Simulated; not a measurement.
Method: DFT PBE, scalar-relativistic, plane waves, PAW. All cells share a 420 eV cutoff and Γ-centred k meshes spaced at most about 0.3 Å⁻¹ (about 0.25 or finer for metals, 2π included). No spin polarisation.

These are static total energies at zero pressure.

**Question.** Order these relaxed structures of PtSeS by energy, lowest first, with the energy over the lowest of them.
A.

```
CELL_PARAMETERS angstrom
3.66440 0.00000 0.00000
-1.83220 3.17346 0.00000
0.00000 0.00000 6.29174
ATOMIC_POSITIONS crystal
Pt 0.33333 0.66667 0.00691
Se 0.00000 0.00000 0.79491
S 0.66667 0.33333 0.19817
```

B.

```
CELL_PARAMETERS angstrom
4.13470 0.00000 0.00000
-2.06735 3.58076 0.00000
0.00000 0.00000 7.44754
ATOMIC_POSITIONS crystal
Pt 0.33333 0.66667 0.75000
Pt 0.66667 0.33333 0.25000
Se 0.00000 0.00000 0.00000
Se 0.00000 0.00000 0.50000
S 0.33333 0.66667 0.25000
S 0.66667 0.33333 0.75000
```

**Answer.** A (0 meV/atom), B (816 meV/atom). Forms: A P3m1; B P6_3/mmc. Counting S or Se atoms around Pt (for each partner element, those within 1.25 times its shortest distance or 1.15 times the sum of covalent radii, where it is the nearest in units of that sum or under 1.3; a plus sign parts groups by distance over the sum of covalent radii): A has Pt 6; B has Pt 3+6. Origin: A, reached from a Materials Project cell; B, invented. Shaken at random and relaxed again, A came back.

No dispersion correction is applied, so the spacing and binding between layers, chains or molecules are poorly described (P3m1), and this can change margins and order among such cells. These runs have no spin–orbit coupling, which can matter for Pt. Cells without such a test can be saddle points. Some types were kept out of the candidates beforehand, so the set may lack a known form.
